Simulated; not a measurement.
## Ni on a Hf site in HfO$_{2}$

All numbers below come from an electronic-structure code, DFT PBE, scalar-relativistic, plane waves, PAW. Settings: 420 eV cutoff, 2×2×2 k-mesh, shifted by half a step, Gaussian smearing of 0.01 eV, collinear spin.

Host crystal, relaxed:

```
Hf O
1.0
     5.16089    0.00000   -0.00537
     0.00000    5.21222    0.00000
    -0.89312    0.00000    5.27674
Hf O
4 8
Direct
  0.27573 0.45707 0.70837
  0.72427 0.95707 0.79163
  0.72427 0.54293 0.29163
  0.27573 0.04293 0.20837
  0.44918 0.74278 0.97666
  0.55082 0.24278 0.52334
  0.55082 0.25722 0.02334
  0.44918 0.75722 0.47666
  0.06713 0.32867 0.34840
  0.93287 0.82867 0.15160
  0.93287 0.67133 0.65160
  0.06713 0.17133 0.84840
```

Supercell of 48 atoms, rows in host cell vectors: 1 -1 1; -1 -1 -1; 1 1 -1. Atoms relax at the host's cell, keeping the symmetry that the supercell leaves at the site. The cell is small, so energies carry finite-size errors of tenths of an eV. The host's Kohn–Sham gap is 4.04 eV.

Spin-orbit coupling is left out, which matters for the bands and energies of heavy elements.

Defect: Ni on a Hf site at (0.276, 0.457, 0.708) of the host cell, charge 0.

Q: Give the relaxed supercell.

A:
```xyz
48
Lattice="4.2678 -5.2122 5.2714 -4.2678 -5.2122 -5.2714 6.0540 5.2122 -5.2821" Properties=species:S:1:pos:R:3 pbc="T T T"
Ni    2.4823   -2.8894   -6.8286
Hf    1.6820   -8.0468   -1.5431
Hf    6.8500   -2.8214   -1.5447
Hf    1.6635   -2.8393   -1.5338
Hf    4.7802   -0.2630   -6.3961
Hf    3.9490   -5.4500   -1.0938
Hf    9.0649   -0.1906   -1.1166
Hf    3.8912   -0.2338   -1.1133
Hf    3.4553   -2.3731    1.5519
Hf    4.3970    2.8163   -3.7301
Hf   -0.7945   -2.3818   -3.7341
Hf    4.3547   -2.3788   -3.7645
Hf    1.2332   -4.9858    1.1031
Hf    2.1321    0.2164   -4.1862
Hf   -3.0385   -4.9840   -4.1612
Hf    2.1580   -5.0034   -4.1562
O     3.2299   -1.3742   -5.4026
O     2.3457   -6.5608   -0.1242
O     7.4934   -1.3348   -0.1347
O     2.3412   -1.3455   -0.1389
O     2.3634   -3.9106    2.7631
O     3.2646    1.2562   -2.5196
O    -1.8963   -3.9192   -2.5079
O     3.2646   -3.9488   -2.5050
O     2.8172   -3.8795    0.1282
O     3.7127    1.3339   -5.1551
O    -1.4352   -3.8807   -5.1516
O     3.7453   -3.9141   -5.1224
O     3.7183   -1.2149   -8.0644
O     2.8227   -6.4852   -2.7576
O     7.9500   -1.2466   -2.7697
O     2.7837   -1.2695   -2.7585
O     6.0776    1.6791   -3.4081
O     5.1915   -3.5032    1.8329
O     6.0809   -3.4934   -3.4372
O     0.9250   -3.5133   -3.4501
O     4.6956   -0.8824    0.7639
O     5.5705    4.3166   -4.4830
O     0.4134   -0.8927   -4.4776
O     5.5694   -0.9082   -4.5007
O     0.0017   -6.8976   -1.8589
O     0.8861   -1.7396   -7.1117
O    -0.0370   -1.7017   -1.8437
O     5.1506   -1.6571   -1.8613
O     1.4142   -4.2660   -6.0780
O     0.4837   -9.5275   -0.8022
O     5.6378   -4.3002   -0.8051
O     0.4538   -4.3036   -0.7816
```
Around the defect: 1 O at 1.90 Å, 1 O at 1.99 Å, 1 O at 2.07 Å, 1 O at 2.18 Å, 1 O at 2.21 Å, 1 O at 2.36 Å, 1 O at 2.42 Å. The run ended with a moment of 4.00 μB, which may not be the ground spin state.

Wall times with 48 atoms in the input, where recorded: PBE single point, 34 s on 4 threads of Arm Neoverse V1; PBE relaxation, 16 min on 4 threads of virtual AMD Turin (Zen 5). Launch command: `dft run input.yaml --threads 4 --pin off --max-ram 10240MiB --backend cpu --events-out ev --progress --plain --runs-dir out`. The times give a sense of scale, and aren't a controlled comparison. The machines were shared, and the program was a development build.
